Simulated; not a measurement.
Bi2Pd (Froodite):

```xyz
6
Lattice="6.3700 -2.1250 0.0000 6.3700 2.1250 0.0000 -1.2339 0.0000 5.5290" Properties=species:S:1:pos:R:3 pbc="T T T"
Bi    5.1501    0.0000    1.1279
Bi    6.3561    0.0000    4.4011
Bi    9.9148    0.0000    3.7542
Bi    1.5914    0.0000    1.7748
Pd    9.6387    0.0000    0.9952
Pd    1.8675    0.0000    4.5338
```

```yaml
Program: an electronic-structure code
Task: relaxation of cell and atoms
Functional: r2SCAN
Potentials_or_basis: built-in PAW
Cutoff: "500 eV (not typed: the program's choice for these potentials)"
k_mesh: 7 × 7 × 5
Occupations: fermi-dirac, width 0.05 eV
Spin: no spin polarisation
```

At the start: volume 24.95 Å³/atom.

Question: How do energy, volume and symmetry change on relaxing?

Answer: It ends after 7 steps and the volume is 25.72 Å³/atom (+3.1 %); space group C2/m (No. 12, to 0.05 Å).

Step by step:
| step | energy change (eV) | largest force (eV/Å) | volume (Å³) |
| --- | --- | --- | --- |
| 1 | 0.0000 | 0.3873 | 149.68 |
| 2 | -0.0104 | 0.1674 | 159.94 |
| 3 | -0.0549 | 0.0648 | 155.08 |
| 4 | -0.0585 | 0.0230 | 154.30 |
| 5 | -0.0589 | 0.0257 | 154.30 |
| 6 | -0.0592 | 0.0026 | 154.30 |
| 7 | -0.0618 | 0.0026 | 154.30 |

Final structure:
```yaml
crystal:
  lattice:
    - [6.46374, -2.14531, -0.07389]
    - [6.46374, 2.14531, -0.07389]
    - [-1.31615, 0.00000, 5.57862]
  atoms:
    - { symbol: Bi, position: [0.42563, 0.42563, 0.20503] }
    - { symbol: Bi, position: [0.57437, 0.57437, 0.79497] }
    - { symbol: Bi, position: [0.83962, 0.83962, 0.68824] }
    - { symbol: Bi, position: [0.16038, 0.16038, 0.31176] }
    - { symbol: Pd, position: [0.77707, 0.77707, 0.17189] }
    - { symbol: Pd, position: [0.22293, 0.22293, 0.82811] }
```

Caveat: the plane-wave basis is chosen anew once the cell has moved, so the energies of steps on either side of that aren't comparable; the PAW data sets come from PBE, with cores solved anew for the run's functional, which leaves a small shift of forces and pressure.

The r2SCAN cell relaxation behind this (6 atoms in its input) took 4.9 min of wall time on 2 threads of Intel Xeon Platinum 8375C (Ice Lake), with a peak memory of 1.4 GiB. The command was `dft run input.yaml --threads 2 --pin off --max-ram 5632MiB --backend cpu --events-out ev --progress --plain --runs-dir out`. The host was shared, and the program was a development build.
